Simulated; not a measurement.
# AlAs (F-43m): further runs

The runs below take AlAs through projected density of states, electric field gradients, Born charges and dielectric tensor, with PBEsol, PBE+D3(BJ), exchange-only PBE, r2SCAN.

Program: an electronic-structure code. These are calculated values, not measurements. Logs are shortened: lines on timing, memory, paths and dates and some standing lists are left out, and cuts for length are marked.

**Experimental background.**

From a printed reference work, textbook, for a bulk crystal of AlAs: high-frequency dielectric constant 8.16.

The runs below are set against these values where they give the same quantity.

## Step 1: The structure

Symmetry: F-43m, No. 216, cubic system. Conventional cell: a = 5.661 Å, b = 5.661 Å, c = 5.661 Å, α = 90.00°, β = 90.00°, γ = 90.00°. Around As (site symmetry -43m) lie 4 Al at 2.45 Å. Around Al (site symmetry -43m) lie 4 As at 2.45 Å.

## Step 2: Projected density of states, PBEsol

Input file input.yaml:

```yaml
crystal:
  lattice: { a: 5.6608, b: 5.6608, c: 5.6608, alpha: 90.0, beta: 90.0, gamma: 90.0 }
  space_group: 216
  reduce_to_primitive: true
  atoms:
    - { symbol: As, wyckoff: "4c", position: [0.25, 0.25, 0.25] }
    - { symbol: Al, wyckoff: "4a", position: [0.0, 0.0, 0.0] }
hamiltonian:
  xc: pbesol
  pseudopotentials: { kind: paw }
kpoints:
  mp_grid: { grid: [8, 8, 8] }
scf:
  occupations: { method: fixed }
  n_extra_bands: 6
output:
  forces: true
  stress: true
  eigenvalues: true
  dos: { projected: true, de: 0.05, nscf_kmesh: { grid: [12, 12, 12] } }
  write_density: true
  write_potential: true
  elf: true
  volumetric_format: npy
```

Potentials or basis: built-in PAW.

Command:

```console
dft run input.yaml --threads 1 --pin off --max-ram 2560MiB --backend cpu --events-out ev --progress --plain --runs-dir out
```

The log of the run:

```text
Warning: RAYON_NUM_THREADS=1 ignored (pool sized by the plan → 1); use --threads N
crystal.space_group: 216 is read as F-43m: the typed cell holds As4Al4 (As 4c, Al 4a). Least distances (Å): As–As 4.003, As–Al 2.451, Al–Al 4.003
crystal.space_group generates its sites in this order, which a site index counts, at these fractional coordinates of the primitive cell where crystal.reduce_to_primitive is true, and else of the cell that is read (crystal.supercell repeats the list replica by replica, and crystal.defects acts on that): 0: As [0.250000, 0.250000, 0.250000]; 1: Al [0.000000, 0.000000, 0.000000];
scf.n_extra_bands = 6 over 9 filled bands (N_el = 18.0): the run solves 15 bands
Engine: dft, aarch64-unknown-linux-gnu
Pseudopotentials: kind: paw
Pseudopotential: As, paw, valence charge 15, recommended cutoff 420 eV (normal), As.paw
Pseudopotential: Al, paw, valence charge 3, recommended cutoff 420 eV (normal), Al.paw
Functional definition: PBEsol
  exchange = pbesol_x
  correlation = pbesol_c
Crystal: 2 atoms, lattice volume = 45.350 Å³
Basis set: ecut = 420 eV, 893 PW (Γ), exchange–correlation on 54×54×54 points (8 copies of the dense FFT grid, shifted against one another)
Bands: 15, of which v1, the nominal top of the filled ones, is band 9 counted from 1 (8 counted from 0)
Symmetry: 24 space group operations
Space group: F-43m (ITA 216), of the structure as read, at distance tolerance 3.6e-5 Å
k-points: 29 of 512 (time reversal used)
Non-local potential: As, projectors of the file, l = 0: 2, l = 1: 2, l = 2: 3, l = 3: 1
Non-local potential: Al, projectors of the file, l = 0: 2, l = 1: 2, l = 2: 1
PAW form: soft (Blöchl's): semilocal exchange-correlation on the pseudo side does not see the compensation charge
PAW frozen core: As, regenerated for the run's functional, and the local potential with it (the file was generated under x = pbe(κ = 0.804, μ = 0.2195149727645171), c = pbe(β = 0.06672455060314922))
PAW frozen core: Al, regenerated for the run's functional, and the local potential with it (the file was generated under x = pbe(κ = 0.804, μ = 0.2195149727645171), c = pbe(β = 0.06672455060314922))
PAW one-centre angular grid: As, 590 points (default); XC on 64 Gauss nodes
PAW one-centre angular grid: Al, 110 points (default); XC on 64 Gauss nodes
Initial density: superposition of atomic densities (neutral atoms: chi_scale 0, normalization atom), corrected by the library's trained network
Initial wavefunctions: pseudopotential atomic-orbital guess
Functional: x = pbesol(κ = 0.804, μ = 0.12345679012345678), c = pbesol(β = 0.046)
SCF iter   1: F=—  HF=-5338.443350 eV  |F-HF|=—  |Δ(HF+E_count)|=         —  Δρ=2.70e-3  dr2=5.80e-3  ethr=1.77e-3  ⟨swp⟩=4.8  Hψ=2118  notcnv=0  defer=105
preconditioner: auto → none  [insulator: Δε(μ)=1.292 eV  Ē_g=11.374 eV  n_scr=14 (ndim 8)  ℏωp=15.6 eV  f_vac=0.006  ε∞_Penn≈2.9]
SCF iter   2: F=—  HF=-5338.441570 eV  |F-HF|=—  |Δ(HF+E_count)|=   1.78e-3  Δρ=1.10e-3  dr2=5.57e-4  ethr=3.22e-5  ⟨swp⟩=2.9  Hψ=848  notcnv=0  defer=110
SCF iter   3: F=—  HF=-5338.441569 eV  |F-HF|=—  |Δ(HF+E_count)|=   9.47e-7  Δρ=3.39e-4  dr2=4.86e-5  ethr=3.09e-6  ⟨swp⟩=2.9  Hψ=543  notcnv=0  defer=110
SCF iter   4: F=—  HF=-5338.441550 eV  |F-HF|=—  |Δ(HF+E_count)|=   1.92e-5  Δρ=7.82e-5  dr2=1.54e-6  ethr=2.70e-7  ⟨swp⟩=2.7  Hψ=596  notcnv=0  defer=46
SCF iter   5: F=—  HF=-5338.441551 eV  |F-HF|=—  |Δ(HF+E_count)|=   7.27e-7  Δρ=9.87e-6  dr2=2.88e-8  ethr=8.55e-9  ⟨swp⟩=2.0  Hψ=638  notcnv=0  defer=46
SCF iter   6: F=-5338.441551 eV  HF=-5338.441551 eV  |F-HF|=6.70e-9  |Δ(HF+E_count)|=   9.05e-8  Δρ=3.15e-6  dr2=3.24e-9  ethr=1.60e-10  ⟨swp⟩=11.8  Hψ=3144  notcnv=0
SCF 1 converged in 6 iterations: F = -5338.441551 eV  dr2 = 3.24e-9
NSCF: frozen V_eff on 72 k-points
SCF converged after 6 iterations
Free energy (F): -5338.441551 eV
Harris-Foulkes:  -5338.441551 eV  (|F-HF|=6.70e-9)
Internal energy: -5338.441551 eV  (E = F + TS)
E sigma→0 (E₀):  -5338.441551 eV
Fermi energy:    6.272966 eV
--- Per-component energies (eV) ---
  E_band       = -268.507586
  E_kinetic    = 126.748441
  E_local      = -2115.991906  (includes V_loc(G=0)·N_el)
  E_nonlocal   = -657.625540
  E_hartree    = 1130.067010
  E_xc         = -118.031760
  E_vxc        = -108.399760  (∫ρ·V_xc dr)
  E_paw        = -2248.257310  (= ΣΔE_a)
  E_vpaw       = 226.624403  (= ΣTr[D̂ρ^β])
  E_aug_tail   = 0.000005  (compensation charges beyond the density's cutoff)
  E_ewald      = -1456.336059
  E_core_change = 0.985568  (= ΣΔE_core)
  E_smearing   = -0.000000  (= −TS)
  E_closure    = -0.000000  (closes the sum)
  Σ components = -5338.441551   (vs F -5338.441551, Δ=0.00e0)
--- Forces (eV/Å), atoms counted from 1 ---
  atom   1  As     0.00000000     0.00000000    -0.00000000
  atom   2  Al    -0.00000000    -0.00000000    -0.00000000
  max |Σ_I F_I| component: 4.13e-17 eV/Å
--- Stress (GPa, compression-positive) ---
        0.538853       0.000000       0.000000
        0.000000       0.538853      -0.000000
        0.000000      -0.000000       0.538853
  P = ⅓ Tr σ = 0.5389 GPa (5.389 kbar)
--- Band table (eV; the first three rows and the last of 29) ---
  k-point 0: bands = ["-28.1309", "-28.1309", "-28.1309", "-28.1200", "-28.1200", "-5.6147", "6.2730", "6.2730", "6.2730", "8.2352", "10.5471", "10.5471", "10.5471", "15.0002", "15.2834"]
  k-point 1: bands = ["-28.1309", "-28.1308", "-28.1308", "-28.1200", "-28.1200", "-5.4616", "4.8298", "6.1121", "6.1121", "9.0026", "10.8288", "10.8288", "10.9301", "14.6521", "14.6521"]
  k-point 2: bands = ["-28.1308", "-28.1304", "-28.1304", "-28.1199", "-28.1199", "-5.0369", "2.8684", "5.7950", "5.7950", "8.8303", "11.1628", "11.1628", "12.6488", "14.5420", "14.5420"]
  k-point 28: bands = ["-28.1306", "-28.1301", "-28.1290", "-28.1202", "-28.1194", "-3.6140", "1.1941", "3.0667", "3.4244", "10.5090", "11.8963", "11.9245", "12.2572", "16.8056", "18.6292"]
```

Wall time 6.3 s (1 thread of Arm Neoverse V1, shared host); peak memory 0.31 GiB.

What came out:

* Free energy: -5338.4416 eV
* Pressure: 0.5 GPa
* Band gap on the k mesh: 1.33 eV, indirect (least direct gap 1.96 eV)

Levels at points of the mesh, in eV from the valence-band top:
| k point | band 7 | band 8 | band 9 | band 10 | band 11 | band 12 |
| --- | --- | --- | --- | --- | --- | --- |
| (0.00, 0.00, 0.00) | 0.00 | 0.00 | 0.00 | 1.96 | 4.27 | 4.27 |
| (0.00, 0.00, -0.50) | -5.59 | -0.82 | -0.82 | 2.08 | 4.64 | 4.64 |
| (0.00, -0.50, -0.50) | -5.43 | -2.18 | -2.18 | 1.33 | 2.23 | 10.27 |

States per cell in windows of 1 eV (zero at the valence-band top; states under -8 eV left out):
| from (eV) | total | As 4p | Al 3p | Al 3s | As 4s |
| --- | --- | --- | --- | --- | --- |
| -8.0 | 0.00 | 0.00 | 0.00 | 0.00 | 0.00 |
| -7.0 | 0.00 | 0.00 | 0.00 | 0.00 | 0.00 |
| -6.0 | 0.86 | 0.47 | 0.08 | 0.30 | 0.01 |
| -5.0 | 0.74 | 0.41 | 0.07 | 0.21 | 0.05 |
| -4.0 | 0.64 | 0.38 | 0.16 | 0.06 | 0.03 |
| -3.0 | 1.31 | 0.82 | 0.39 | 0.07 | 0.03 |
| -2.0 | 1.64 | 1.14 | 0.43 | 0.04 | 0.01 |
| -1.0 | 0.80 | 0.63 | 0.15 | 0.01 | 0.00 |
| 0.0 | 0.00 | 0.00 | 0.00 | 0.00 | 0.00 |
| 1.0 | 0.08 | 0.00 | 0.05 | 0.00 | 0.01 |
| 2.0 | 0.85 | 0.12 | 0.35 | 0.17 | 0.11 |
| 3.0 | 1.40 | 0.29 | 0.48 | 0.30 | 0.13 |
| 4.0 | 1.51 | 0.27 | 0.71 | 0.16 | 0.07 |
| 5.0 | 1.44 | 0.27 | 0.67 | 0.10 | 0.04 |
| 6.0 | 1.11 | 0.22 | 0.46 | 0.09 | 0.04 |
| 7.0 | 1.40 | 0.21 | 0.38 | 0.09 | 0.04 |

Caveat: the PAW data sets come from PBE, with cores solved anew for the run's functional, which leaves a small shift of forces and pressure. Expect the measured gap to be larger: semilocal functionals such as PBEsol lack the derivative discontinuity.

## Step 3: Electric field gradients, PBE+D3(BJ), spin-orbit coupling, no magnetisation

Input file input.yaml:

```yaml
crystal:
  lattice:
    - [0.0, 2.8304, 2.8304]
    - [2.8304, 0.0, 2.8304]
    - [2.8304, 2.8304, 0.0]
  atoms:
    - { symbol: As, position_ang: [4.2456, 4.2456, 4.2456] }
    - { symbol: Al, position_ang: [0.0, 0.0, 0.0] }
hamiltonian:
  xc: pbe
  pseudopotentials: { kind: paw_fr }
  dispersion: d3bj
magnetization:
  noncollinear: true
  spin_orbit: true
kpoints:
  mp_grid: { grid: [8, 8, 8] }
scf:
  occupations: { method: fermi_dirac, width: 0.025 }
output:
  forces: true
  stress: true
  eigenvalues: true
  efg: {}
```

Potentials or basis: built-in PAW.

Command:

```console
dft run input.yaml --threads 1 --pin off --max-ram 2560MiB --backend cpu --events-out ev --progress --plain --runs-dir out
```

The log of the run:

```text
Warning: RAYON_NUM_THREADS=1 ignored (pool sized by the plan → 1); use --threads N
[... 1 set-up line as earlier in the session ...]
Pseudopotentials: kind: paw_fr
Pseudopotential: As, paw_fr, valence charge 15, recommended cutoff 420 eV (normal), As.paw#standard-fr
Pseudopotential: Al, paw_fr, valence charge 3, recommended cutoff 420 eV (normal), Al.paw#standard-fr
Functional definition: PBE
  parameter kappa = 0.804
  parameter beta = 0.06672455060314922
  exchange = pbe_x(kappa = kappa, mu = beta*pi^2/3)
  correlation = pbe_c(beta = beta)
non-collinear run that drives no moment, with spin-orbit: no starting moment large enough to seed its density (crystal.atoms[].spin), no starting occupations that ask for one, no magnetisation constraint and no magnetic field, so the semilocal B_xc is pinned to zero
Crystal: 2 atoms, lattice volume = 45.350 Å³
Basis set: ecut = 420 eV, 893 PW (Γ), exchange–correlation on 54×54×54 points (8 copies of the dense FFT grid, shifted against one another)
Bands: 26, of which v1, the nominal top of the filled ones, is band 18 counted from 1 (17 counted from 0)
Symmetry: 24 space group operations + 24 with time reversal
Magnetic group: BNS 216.75 (UNI 1577), of the structure as read, at distance tolerance 3.6e-5 Å
k-points: 29 of 512 (time reversal used)
Projection manifold: j_resolved (fully-relativistic pseudo-atomic orbitals)
Non-local potential: As, projectors of the file, l = 0: 2, l = 1: 4, l = 2: 6, l = 3: 2
Non-local potential: Al, projectors of the file, l = 0: 2, l = 1: 4, l = 2: 2
[... 3 set-up lines as earlier in the session ...]
Initial density: superposition of atomic densities (chi_scale 0.1, normalization cell, long waves kept (reshape's long-wave potential 0.00 eV rms))
[... 1 set-up line as earlier in the session ...]
Functional: x = pbe(κ = 0.804, μ = 0.2195149727645171), c = pbe(β = 0.06672455060314922)
SCF iter   1: F=—  HF=-5395.488989 eV  |F-HF|=—  |Δ(HF+E_count)|=         —  Δρ=3.63e-2  dr2=6.70e-1  dr2_m=0.00e0 (ungated)  ethr=3.10e-3  |M|=0.00e0 ∫|m|=0.00e0 μB  |m|>n=0.0e0 m-floor=0.0e0 τ_xc=0.0e0  β_m=0.30  ⟨swp⟩=7.8  Hψ=4451  notcnv=0
preconditioner: auto → none  [insulator: Δε(μ)=1.704 eV  Ē_g=10.104 eV  σ=0.025 eV  W_gap=1.00  n_scr=14 (ndim 8)  ℏωp=15.6 eV  f_vac=0.000  D(μ)=0.00/eV (n_scr^D=0)  ε∞_Penn≈3.4]
SCF iter   2: F=—  HF=-5395.396431 eV  |F-HF|=—  |Δ(HF+E_count)|=   9.26e-2  Δρ=2.40e-2  dr2=2.39e-1  dr2_m=0.00e0 (ungated)  ethr=3.10e-3  |M|=0.00e0 ∫|m|=0.00e0 μB  |m|>n=0.0e0 m-floor=0.0e0 τ_xc=0.0e0  β_m=0.51  ⟨swp⟩=2.0  Hψ=1128  notcnv=0  defer=82
SCF iter   3: F=—  HF=-5395.364621 eV  |F-HF|=—  |Δ(HF+E_count)|=   3.18e-2  Δρ=4.92e-3  dr2=7.78e-3  dr2_m=0.00e0 (ungated)  ethr=1.33e-3  |M|=0.00e0 ∫|m|=0.00e0 μB  |m|>n=0.0e0 m-floor=0.0e0 τ_xc=0.0e0  β_m=0.54  ⟨swp⟩=2.7  Hψ=976  notcnv=0  defer=88
SCF iter   4: F=—  HF=-5395.364337 eV  |F-HF|=—  |Δ(HF+E_count)|=   2.84e-4  Δρ=1.08e-3  dr2=2.76e-4  dr2_m=0.00e0 (ungated)  ethr=4.32e-5  |M|=0.00e0 ∫|m|=0.00e0 μB  |m|>n=0.0e0 m-floor=0.0e0 τ_xc=0.0e0  β_m=0.58  ⟨swp⟩=3.0  Hψ=1329  notcnv=0  defer=88
SCF iter   5: F=—  HF=-5395.364397 eV  |F-HF|=—  |Δ(HF+E_count)|=   6.04e-5  Δρ=2.24e-4  dr2=1.05e-5  dr2_m=0.00e0 (ungated)  ethr=1.53e-6  |M|=0.00e0 ∫|m|=0.00e0 μB  |m|>n=0.0e0 m-floor=0.0e0 τ_xc=0.0e0  β_m=0.68  ⟨swp⟩=2.2  Hψ=813  notcnv=0  defer=88
SCF iter   6: F=—  HF=-5395.364406 eV  |F-HF|=—  |Δ(HF+E_count)|=   8.54e-6  Δρ=2.82e-5  dr2=1.92e-7  dr2_m=0.00e0 (ungated)  ethr=5.84e-8  |M|=0.00e0 ∫|m|=0.00e0 μB  |m|>n=0.0e0 m-floor=0.0e0 τ_xc=0.0e0  β_m=0.84  ⟨swp⟩=2.0  Hψ=882  notcnv=0  defer=88
SCF iter   7: F=-5395.364406 eV  HF=-5395.364406 eV  |F-HF|=6.35e-10  |Δ(HF+E_count)|=   2.91e-7  Δρ=1.33e-6  dr2=6.66e-10  dr2_m=0.00e0 (ungated)  ethr=5.56e-10  |M|=0.00e0 ∫|m|=0.00e0 μB  |m|>n=0.0e0 m-floor=0.0e0 τ_xc=0.0e0  ⟨swp⟩=9.3  Hψ=3296  notcnv=0
SCF 1 converged in 7 iterations: F = -5395.364406 eV  dr2 = 6.66e-10
SCF converged after 7 iterations
Magnetization: |M| = 0.0000 μB,  M = (+0.0000, +0.0000, +0.0000) μB
Absolute magnetization: 0.0000 μB (∫|m|)
  site 0: m = (+0.0000, +0.0000, +0.0000) μB, |m| = 0.0000 μB  (R = 1.01 Å)
  site 1: m = (+0.0000, +0.0000, +0.0000) μB, |m| = 0.0000 μB  (R = 1.01 Å)
Free energy (F): -5395.364406 eV
Harris-Foulkes:  -5395.364406 eV  (|F-HF|=6.35e-10)
Internal energy: -5395.364406 eV  (E = F + TS)
E sigma→0 (E₀):  -5395.364406 eV
Fermi energy:    7.133187 eV
--- Per-component energies (eV) ---
  E_band       = -266.237538
  E_kinetic    = 126.843940
  E_local      = -2113.729302  (includes V_loc(G=0)·N_el)
  E_nonlocal   = -659.625442
  E_hartree    = 1130.728212
  E_xc         = -119.119169
  E_vxc        = -108.464259  (∫ρ·V_xc dr)
  E_paw        = -2303.492084  (= ΣΔE_a)
  E_vpaw       = 227.280960  (= ΣTr[D̂ρ^β])
  E_aug_tail   = 0.000006  (compensation charges beyond the density's cutoff)
  E_ewald      = -1456.336059
  E_disp       = -0.634508  (pairwise vdW)
  E_smearing   = -0.000000  (= −TS)
  E_closure    = 0.000000  (closes the sum)
  Σ components = -5395.364406   (vs F -5395.364406, Δ=0.00e0)
--- Forces (eV/Å), atoms counted from 1 ---
  atom   1  As     0.00000000     0.00000000    -0.00000000
  atom   2  Al    -0.00000000     0.00000000     0.00000000
  max |Σ_I F_I| component: 1.75e-16 eV/Å
--- Stress (GPa, compression-positive) ---
        0.148468       0.000000      -0.000000
       -0.000000       0.148468       0.000000
       -0.000000       0.000000       0.148468
  P = ⅓ Tr σ = 0.1485 GPa (1.485 kbar)
--- PAW observables at the nuclei: V_zz in 10²¹ V/m², potentials from the cell's mean, atoms counted from 1 ---
  atom   1  As V_zz =    -0.000000   η = 0.0000   by run symmetry: forbidden
            electrostatic potential = -4514.005887 V   contact ρ = none
  atom   2  Al V_zz =    -0.000000   η = 0.0000   by run symmetry: forbidden
            electrostatic potential = -1227.591005 V   contact ρ = none
--- Band table (eV; the first three rows and the last of 29) ---
  k-point 0: bands = ["-28.4245", "-28.4245", "-28.4245", "-28.4245", "-27.7022", "-27.7022", "-27.6957", "-27.6957", "-27.6957", "-27.6957", "-5.4947", "-5.4947", "6.1656", "6.1656", "6.4646", "6.4646", "6.4646", "6.4646", "8.4223", "8.4223", "10.6487", "10.6487", "10.6814", "10.6814", "10.6814", "10.6814"]
  k-point 1: bands = ["-28.4245", "-28.4245", "-28.4244", "-28.4244", "-27.7021", "-27.7021", "-27.6957", "-27.6957", "-27.6956", "-27.6956", "-5.3421", "-5.3421", "4.9325", "4.9325", "6.1171", "6.1171", "6.3008", "6.3009", "9.1685", "9.1685", "10.9355", "10.9355", "10.9646", "10.9676", "11.0758", "11.0758"]
  k-point 2: bands = ["-28.4244", "-28.4244", "-28.4241", "-28.4241", "-27.7019", "-27.7019", "-27.6958", "-27.6958", "-27.6952", "-27.6952", "-4.9185", "-4.9185", "2.9850", "2.9850", "5.7990", "5.7990", "5.9791", "5.9793", "8.9912", "8.9912", "11.2758", "11.2758", "11.3046", "11.3090", "12.8241", "12.8241"]
  k-point 28: bands = ["-28.4241", "-28.4239", "-28.4238", "-28.4237", "-27.7014", "-27.7011", "-27.6952", "-27.6952", "-27.6952", "-27.6950", "-3.4994", "-3.4976", "1.2528", "1.3250", "3.1268", "3.2541", "3.5565", "3.5613", "10.6915", "10.6932", "11.9629", "12.0732", "12.0764", "12.0903", "12.4336", "12.4340"]
```

Run time: 10 s. Hardware: 1 thread of Arm Neoverse V1, shared host; peak memory 0.47 GiB.

What came out:

```
Free energy            : -5395.3644 eV
Pressure               : 0.1 GPa
Band gap on the k mesh : 1.35 eV, indirect (least direct gap 1.96 eV)
```

A k mesh can miss the band edges. Expect the measured gap to be larger: semilocal functionals such as PBE lack the derivative discontinuity.

(Continued in part 2 of 2.)
